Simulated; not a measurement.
# TiSeS (P3m1): notebook

Runs on TiSeS. Level: PBEsol. Tasks: band structure.

Program: an electronic-structure code. These are calculated values, not measurements. Logs are shortened: lines on timing, memory, paths and dates and some standing lists are left out, and cuts for length are marked.

**1. The crystal as given**

Symmetry: P3m1, No. 156, trigonal system. The conventional cell has a = 3.488 Å, b = 3.488 Å, c = 6.182 Å, α = 90.00°, β = 90.00°, γ = 120.00°. Se (site symmetry 3m) is surrounded by 3 Ti at 2.57 Å. Ti (site symmetry 3m) is surrounded by 3 S at 2.41 Å and 3 Se at 2.57 Å. S (site symmetry 3m) has 3 Ti at 2.41 Å as nearest neighbours.

The cell comes from a database or a generator and needn't be the stable form of this composition.

**2. Band structure, PBEsol**

The input, input.yaml:

```yaml
crystal:
  lattice:
    - [3.4882679803, 0.0, 0.0]
    - [-1.7441339901, 3.0209286861, 0.0]
    - [0.0, 0.0, 6.18189375]
  atoms:
    - { symbol: Se, position: [0.6666666667, 0.3333333333, 0.24321068] }
    - { symbol: Ti, position: [0.3333333333, 0.6666666667, 0.9859768] }
    - { symbol: S, position: [0.0, 0.0, 0.77081351] }
kpoints:
  mp_grid: { grid: [7, 7, 4] }
  band_path:
    path:
      - [0.0, 0.0, 0.0]
      - [0.5, 0.0, 0.0]
      - [0.3333333333, 0.3333333333, 0.0]
      - [0.0, 0.0, 0.0]
      - [0.0, 0.0, 0.5]
      - [0.5, 0.0, 0.5]
      - [0.3333333333, 0.3333333333, 0.5]
      - [0.0, 0.0, 0.5]
    npoints: 8
scf:
  occupations: { method: fermi_dirac, width: 0.05 }
hamiltonian:
  xc: pbesol
  pseudopotentials: { kind: all_electron, lapw: { basis_error: 0.002 } }
output:
  forces: true
  stress: true
  eigenvalues: true
```

Potentials or basis: all-electron LAPW, scalar-relativistic.

Launch:

```console
$ dft run input.yaml --threads 2 --pin off --max-ram 8192MiB --backend cpu --events-out ev --progress --plain --runs-dir out
```

Log:

```text
Warning: RAYON_NUM_THREADS=2 ignored (pool sized by the plan → 2); use --threads N
LAPW: plane waves up to 8.018 Å⁻¹, error target 2.0e-3 eV per atom; small_component_spin mean_spin; S in spheres of 1.120 Å, 14 of its electrons in bands, Dirac shells []; Ti in spheres of 1.293 Å, 12 of its electrons in bands, Dirac shells []; Se in spheres of 1.273 Å, 24 of its electrons in bands, Dirac shells [] (how accurate: hamiltonian.pseudopotentials.lapw.basis_error, Limitations)
Engine: dft, aarch64-unknown-linux-gnu
Pseudopotentials: kind: all_electron
Pseudopotential: Se, LAPW, valence charge 24, lapw/all_electron/scalar/gaussian/Se, Koelling and Harmon's equation, gaussian nucleus
Pseudopotential: Ti, LAPW, valence charge 12, lapw/all_electron/scalar/gaussian/Ti, Koelling and Harmon's equation, gaussian nucleus
Pseudopotential: S, LAPW, valence charge 14, lapw/all_electron/scalar/gaussian/S, Koelling and Harmon's equation, gaussian nucleus
Functional definition: PBEsol
  exchange = pbesol_x
  correlation = pbesol_c
Crystal: 3 atoms, lattice volume = 65.144 Å³
Basis set: ecut = 244.9377327845448 eV, 561 PW (Γ), exchange–correlation at level 2
Bands: 30, of which v1, the nominal top of the filled ones, is band 25 counted from 1 (24 counted from 0)
Symmetry: 6 space group operations
Space group: P3m1 (ITA 156), of the structure as read, at distance tolerance 4.0e-5 Å
k-points: 28 of 196 (time reversal used)
Non-local potential: Se, projectors of the file, none
Non-local potential: Ti, projectors of the file, none
Non-local potential: S, projectors of the file, none
Initial density: superposition of atomic densities (chi_scale 0.1, normalization cell, long waves kept (reshape's long-wave potential 0.12 eV rms))
Initial wavefunctions: plane waves of lowest kinetic energy (no species holds an atomic orbital)
Functional: x = pbesol(κ = 0.804, μ = 0.12345679012345678), c = pbesol(β = 0.046)
iter 1 solved again at ethr=2.79e-3 eV; its pass at ethr=1.00e-1 eV (dr2=1.40e0 eV) is discarded
SCF iter   1: F=—  HF=-100138.258009 eV  |F-HF|=—  |Δ(HF+E_count)|=         —  Δρ=4.00e-2  dr2=1.40e0  ethr=2.79e-3  ⟨swp⟩=2.0  Hψ=5731  notcnv=0
preconditioner: auto → Resta (q_TF=auto, 2.611 Å⁻¹)  ε∞=6.5  [insulator: Δε(μ)=0.228 eV  Ē_g=7.875 eV  σ=0.050 eV  W_gap=0.81  n_scr=22 (ndim 8)  ℏωp=18.4 eV  f_vac=0.097  D(μ)=0.22/eV (n_scr^D=0)  ε∞_Penn≈6.5]
SCF iter   2: F=—  HF=-100138.344601 eV  |F-HF|=—  |Δ(HF+E_count)|=   8.66e-2  Δρ=4.37e-2  dr2=4.62e0  ethr=2.79e-3  ⟨swp⟩=3.0  Hψ=2727  notcnv=0  recentre
preconditioner: auto → LDOS  [metal: Δε(μ)=0.063 eV  Ē_g=6.592 eV  σ=0.050 eV  W_gap=0.28  n_scr=22 (ndim 8)  ℏωp=18.4 eV  f_vac=0.104  D(μ)=1.82/eV (n_scr^D=10)  β→1.0]
SCF iter   3: F=—  HF=-100137.787132 eV  |F-HF|=—  |Δ(HF+E_count)|=   5.57e-1  Δρ=2.34e-2  dr2=4.51e-1  ethr=2.79e-3  ⟨swp⟩=3.0  Hψ=2517  notcnv=0
iter 4 solved again at ethr=1.20e-5 eV; its pass at ethr=9.03e-4 eV (dr2=6.00e-3 eV) is discarded
SCF iter   4: F=—  HF=-100137.620731 eV  |F-HF|=—  |Δ(HF+E_count)|=   1.66e-1  Δρ=2.82e-3  dr2=5.84e-3  ethr=1.20e-5  ⟨swp⟩=2.8  Hψ=4309  notcnv=0
SCF iter   5: F=—  HF=-100137.620848 eV  |F-HF|=—  |Δ(HF+E_count)|=         —  Δρ=4.04e-4  dr2=1.56e-4  ethr=1.17e-5  ⟨swp⟩=3.0  Hψ=2475  notcnv=0
the basis was enlarged: its passes take 97.7 KiB over the memory plan, 2 of 2 planned eigensolver slots
SCF iter   6: F=—  HF=-100137.620820 eV  |F-HF|=—  |Δ(HF+E_count)|=   2.72e-5  Δρ=1.41e-4  dr2=2.88e-5  ethr=3.11e-7  ⟨swp⟩=3.0  Hψ=2578  notcnv=0
SCF iter   7: F=—  HF=-100137.620820 eV  |F-HF|=—  |Δ(HF+E_count)|=   8.00e-7  Δρ=4.10e-5  dr2=2.42e-6  ethr=5.77e-8  ⟨swp⟩=3.0  Hψ=2573  notcnv=0
SCF iter   8: F=-100137.620819 eV  HF=-100137.620819 eV  |F-HF|=7.72e-8  |Δ(HF+E_count)|=   3.80e-7  Δρ=1.32e-5  dr2=7.09e-8  ethr=4.83e-9  ⟨swp⟩=3.0  Hψ=2481  notcnv=0
SCF 1 converged in 8 iterations: F = -100137.620819 eV  dr2 = 7.09e-8
NSCF: frozen V_eff on 57 k-points
SCF converged after 8 iterations
Free energy (F): -100137.620819 eV
Harris-Foulkes:  -100137.620819 eV  (|F-HF|=7.72e-8)
Internal energy: -100137.613877 eV  (E = F + TS)
E sigma→0 (E₀):  -100137.617348 eV
Entropy (-TS):   -0.006942 eV (-2.314 meV/atom)
Fermi energy:    8.481013 eV
--- Per-component energies (eV) ---
  E_band       = -3055.269825
  E_kinetic    = 101959.701214
  E_xc         = -4151.499192
  E_electrostatic = -197945.815899  (all electrons and nuclei)
  E_smearing   = -0.006942  (= −TS)
  E_closure    = 0.000000  (closes the sum)
  E_atoms      = -100118.485375  (free atoms, spherical and without spin; not in F)
  Σ components = -100137.620819   (vs F -100137.620819, Δ=0.00e0)
  Basis errors (estimates in eV, not in F): energy 6.7e-4 per atom: plane waves 5.8e-4 (3.3e-4 summed), levels above the bands 4.1e-49, relativity 6.8e-8, radial functions 9.4e-5, core shells 6.3e-7; eigenvalues (radial functions only) 2.7e-6; not estimated: angular momenta, meshes, grids; target (lapw.basis_error) 2.0e-3; muffin-tin radii S 1.120 Å, Ti 1.293 Å, Se 1.273 Å
--- Forces (eV/Å), atoms counted from 1 ---
  atom   1  Se     0.00000000    -0.00000000     0.06237208
  atom   2  Ti    -0.00000000    -0.00000000    -0.16290190
  atom   3  S      0.00000000     0.00000000     0.10056171
  max |Σ_I F_I| component: 3.19e-5 eV/Å
--- Stress (GPa, compression-positive) ---
       -3.706274       0.000000      -0.000000
        0.000000      -3.706274      -0.000000
       -0.000000      -0.000000      -0.946752
  P = ⅓ Tr σ = -2.7864 GPa (-27.864 kbar)
--- Band table (eV; the first three rows and the last of 28) ---
  k-point 0: bands = ["-198.6524", "-196.4629", "-141.5176", "-141.5176", "-141.5128", "-138.3308", "-138.3308", "-138.2899", "-48.9479", "-38.7731", "-38.7731", "-38.7445", "-38.7445", "-38.7311", "-25.2826", "-25.2618", "-25.2618", "-5.3403", "-3.9738", "3.3134", "5.6835", "5.6835", "7.9853", "8.7681", "8.7681", "8.8548", "8.8548", "9.3439", "11.9572", "11.9572"]
  k-point 1: bands = ["-198.6524", "-196.4629", "-141.5176", "-141.5176", "-141.5128", "-138.3308", "-138.3308", "-138.2899", "-48.9479", "-38.7731", "-38.7731", "-38.7445", "-38.7445", "-38.7311", "-25.2826", "-25.2619", "-25.2619", "-5.2573", "-4.1126", "3.7228", "5.6927", "5.6927", "7.0928", "8.7221", "8.7221", "8.8515", "8.8515", "9.6162", "12.0376", "12.0376"]
  k-point 2: bands = ["-198.6524", "-196.4629", "-141.5176", "-141.5176", "-141.5128", "-138.3308", "-138.3308", "-138.2899", "-48.9479", "-38.7731", "-38.7731", "-38.7445", "-38.7445", "-38.7311", "-25.2826", "-25.2619", "-25.2619", "-5.1518", "-4.2717", "4.3357", "5.7020", "5.7020", "6.1688", "8.6783", "8.6783", "8.8471", "8.8471", "9.7429", "12.1184", "12.1184"]
  k-point 27: bands = ["-198.6524", "-196.4629", "-141.5176", "-141.5176", "-141.5128", "-138.3308", "-138.3308", "-138.2899", "-48.9381", "-38.7722", "-38.7715", "-38.7451", "-38.7447", "-38.7300", "-25.3468", "-25.3188", "-25.2585", "-3.6842", "-3.6209", "3.9153", "4.1276", "4.9012", "5.5732", "6.2166", "6.3588", "9.3934", "9.6929", "9.9367", "11.4115", "12.1206"]
```

Wall time 12 s (2 threads of Arm Neoverse V2, shared host); peak memory 0.33 GiB.

Results:

* Free energy: -100137.6208 eV
* Pressure: -2.8 GPa
* Largest force: 0.163 eV/Å
* Band gap along the path: none (metal or under the smearing width)

Forces on the atoms (eV/Å):
```
Se   0.000  0.000  0.062
Ti   0.000  0.000 -0.163
S    0.000  0.000  0.101
```

Levels at the corners of the path, in eV from the Fermi level:
| point | band 22 | band 23 | band 24 | band 25 | band 26 | band 27 | band 28 | band 29 |
| --- | --- | --- | --- | --- | --- | --- | --- | --- |
| Γ | -2.80 | -0.50 | 0.29 | 0.29 | 0.37 | 0.37 | 0.86 | 3.48 |
| M | -2.94 | -2.74 | -2.41 | -1.34 | 0.11 | 1.33 | 1.68 | 3.43 |
| K | -3.98 | -2.68 | -2.57 | -2.44 | 0.99 | 1.43 | 1.65 | 2.67 |
| Γ | -2.80 | -0.50 | 0.29 | 0.29 | 0.37 | 0.37 | 0.86 | 3.48 |
| A | -2.78 | -2.31 | 0.20 | 0.20 | 0.37 | 0.37 | 1.26 | 3.64 |
| L | -2.82 | -2.81 | -1.56 | -1.19 | -0.08 | 1.33 | 1.65 | 3.32 |
| H | -4.01 | -2.97 | -2.25 | -2.24 | 0.98 | 1.27 | 1.36 | 3.09 |
| A | -2.78 | -2.31 | 0.20 | 0.20 | 0.37 | 0.37 | 1.26 | 3.64 |

Caveat: the k mesh is thin for a metal, which can move the energy by tens of meV per atom; this functional lacks dispersion, which binds the layers, so the pressure and a relaxed spacing across them are unreliable.

**3. Band structure, PBEsol, spin-orbit coupling, no magnetisation**

Edit input.yaml of step 2 so:

```diff
@@ -27,2 +27,5 @@
   pseudopotentials: { kind: all_electron, lapw: { basis_error: 0.002 } }
+magnetization:
+  noncollinear: true
+  spin_orbit: true
 output:
```

Potentials or basis: all-electron LAPW, relativistic spinors.

Launch:

```console
$ dft run input.yaml --threads 2 --pin off --max-ram 8192MiB --backend cpu --events-out ev --progress --plain --runs-dir out
```

Log:

```text
Warning: RAYON_NUM_THREADS=2 ignored (pool sized by the plan → 2); use --threads N
[... 82 lines left out ...]
  k-point 2: bands = ["-198.6274", "-198.6274", "-196.4602", "-196.4602", "-142.3565", "-142.3565", "-142.2931", "-142.2931", "-141.0990", "-141.0990", "-141.0961", "-141.0961", "-136.4341", "-136.4341", "-136.4071", "-136.4071", "-48.9459", "-48.9459", "-39.2878", "-39.2878", "-39.2604", "-39.2604", "-38.3994", "-38.3994", "-38.3773", "-38.3773", "-38.3636", "-38.3636", "-25.7109", "-25.7109", "-25.0587", "-25.0587", "-25.0436", "-25.0436", "-5.1489", "-5.1489", "-4.2692", "-4.2692", "4.3331", "4.3331", "5.6737", "5.6737", "5.7286", "5.7286", "6.1617", "6.1617", "8.5658", "8.5658", "8.7919", "8.7919", "8.8468", "8.8468", "8.8498", "8.8498", "9.7446", "9.7446", "12.0636", "12.0636", "12.1762", "12.1762"]
  k-point 27: bands = ["-198.6274", "-198.6274", "-196.4602", "-196.4602", "-142.3565", "-142.3565", "-142.2931", "-142.2931", "-141.0990", "-141.0990", "-141.0961", "-141.0961", "-136.4341", "-136.4341", "-136.4071", "-136.4071", "-48.9361", "-48.9361", "-39.2869", "-39.2868", "-39.2603", "-39.2601", "-38.3982", "-38.3981", "-38.3775", "-38.3772", "-38.3631", "-38.3629", "-25.7510", "-25.7488", "-25.1191", "-25.1158", "-25.0642", "-25.0633", "-3.6868", "-3.6800", "-3.6175", "-3.6135", "3.8976", "3.9290", "4.0905", "4.1538", "4.8980", "4.9001", "5.5192", "5.6189", "6.1850", "6.2417", "6.3372", "6.4024", "9.3858", "9.4008", "9.6911", "9.6950", "9.9321", "9.9464", "11.3979", "11.4257", "12.1139", "12.1291"]
```

It took 92 s on 2 threads of Arm Neoverse V2, shared host; peak memory 0.54 GiB.

Results:

```
Free energy             : -100141.9175 eV
Pressure                : -2.8 GPa
Largest force           : 0.164 eV/Å
Band gap along the path : none (metal or under the smearing width)
```

Forces on the atoms (eV/Å):
```
Se   0.000  0.000  0.061
Ti   0.000  0.000 -0.164
S    0.000  0.000  0.103
```

Levels at the corners of the path, in eV from the Fermi level:
| point | band 47 | band 48 | band 49 | band 50 | band 51 | band 52 | band 53 | band 54 |
| --- | --- | --- | --- | --- | --- | --- | --- | --- |
| Γ | 0.20 | 0.20 | 0.37 | 0.37 | 0.37 | 0.37 | 0.41 | 0.41 |
| M | -2.41 | -2.41 | -1.33 | -1.33 | 0.11 | 0.11 | 1.33 | 1.33 |
| K | -2.65 | -2.52 | -2.43 | -2.40 | 0.99 | 1.00 | 1.42 | 1.45 |
| Γ | 0.20 | 0.20 | 0.37 | 0.37 | 0.37 | 0.37 | 0.41 | 0.41 |
| A | 0.09 | 0.09 | 0.31 | 0.31 | 0.37 | 0.37 | 0.37 | 0.37 |
| L | -1.58 | -1.58 | -1.17 | -1.17 | -0.08 | -0.08 | 1.33 | 1.33 |
| H | -2.31 | -2.23 | -2.22 | -2.20 | 0.98 | 0.99 | 1.25 | 1.28 |
| A | 0.09 | 0.09 | 0.31 | 0.31 | 0.37 | 0.37 | 0.37 | 0.37 |

Caveat: the k mesh is thin for a metal, which can move the energy by tens of meV per atom; this functional lacks dispersion, which binds the layers, so the pressure and a relaxed spacing across them are unreliable.
